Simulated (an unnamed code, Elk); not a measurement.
FeO: levels along high-symmetry lines

```
CELL_PARAMETERS angstrom
0.00000 2.15540 2.15540
2.15540 0.00000 2.15540
2.15540 2.15540 0.00000
ATOMIC_POSITIONS crystal
Fe 0.00000 0.00000 0.00000
O 0.50000 0.50000 0.50000
```

Atoms are numbered in the order listed.

The cell is COD entry 9008636, as deposited and not checked against the literature; nothing was relaxed. It differs from other determinations.

Semilocal functionals without U often leave such compounds metallic or with too small a gap, and the real magnetic order may differ.

Runs of this kind can end on a higher state of the open shell or of the magnetic order, so this needn't be the ground state of the method.

All numbers below come from DFT, PBE, all-electron APW+lo, Dirac cores, scalar-relativistic bands in Elk 11.2.3 with local patches.

Sampling and basis: a Γ-centred 13×13×13 k mesh, Fermi–Dirac smearing of 0.0816 eV, R·Kmax = 8 on the mean sphere radius, lmax = 10, spin-polarised from start moments Fe1 up, ending with a cell moment of 4.00 μB; the unnamed code's LAPW agrees with Elk's plain run of this crystal in finding no gap and within 0.2 μB a magnetic atom in the moment (where the two part, Elk's levels and gaps are left out).

Points in fractions of the reciprocal vectors of this cell: Γ (0, 0, 0), X (0.5, 0, 0.5), U (0.625, 0.25, 0.625), K (0.375, 0.375, 0.75), L (0.5, 0.5, 0.5), W (0.5, 0.25, 0.75). The path runs Γ–X–U–K–Γ–L–W–X. Energies are in eV from the Fermi level; (×n) counts levels within 4 meV of each other, which need not be degenerate by symmetry.

**Question.** List the spin-down levels at Γ between -14 and 8 eV.

**Answer.** -3.32 (×3), -0.72 (×3), 0.22 (×2), 0.83.

**Question.** List the spin-up levels at U between -14 and 8 eV.

**Answer.** -7.14, -6.99, -6.04, -3.65, -2.90, -2.62, -2.45, -1.69, 6.75.

**Question.** List the spin-up levels at X between -14 and 8 eV.

**Answer.** -7.40, -5.02 (×2), -4.78, -3.27, -2.78, -2.76 (×2), 5.24.

**Question.** What is the band gap?

**Answer.** none: bands cross the Fermi level, a metal.

Wall times with 2 atoms in the input: unnamed code, 52 s on one thread (processor not recorded). The unnamed code was a development build.
